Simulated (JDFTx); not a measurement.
The system is AlAs.

```
As Al
1.0
     0.00000    2.83040    2.83040
     2.83040    0.00000    2.83040
     2.83040    2.83040    0.00000
As Al
1 1
Direct
  0.75000 0.75000 0.75000
  0.00000 0.00000 0.00000
```

Base run:

```yaml
Program: JDFTx 1.7.0 (patched build)
Functional: PBEsol
Potentials_or_basis: PseudoDojo-SR-PBEsol-0.4.1-standard with smoothed tails
Cutoff: 1143 eV
Density_cutoff: 9143 eV
k_mesh: 8 × 8 × 8
Occupations: fermi-dirac, width 0.05 eV
Spin: no spin polarisation
```

Its results: band gap on the k mesh 1.33 eV, indirect (least direct gap 1.95 eV); pressure 0.5 GPa.

Q: The run is repeated on the same cell with these changes: functional from PBEsol to LDA; potentials or basis from PseudoDojo-SR-PBEsol-0.4.1-standard with smoothed tails to PseudoDojo-SR-LDA-0.4.1-standard with smoothed tails; cutoff from 1143 eV to 1088 eV; density cutoff from 9143 eV to 8708 eV. What comes out?

A: Band gap on the k mesh 1.35 eV, indirect (least direct gap 1.84 eV); pressure -1.5 GPa.

Caveats: the empty levels aren't tightly converged.

A k mesh can miss the band edges.

Wall time of the runs with 2 atoms in the input: LDA single point, 94 s; PBEsol single point, 1.8 min. They ran on one thread of Arm Neoverse V2. Launch command: `jdftx -c 1 -i AlAs.in -o AlAs.out`. This isn't a like-for-like benchmark. The hosts were shared with other jobs.
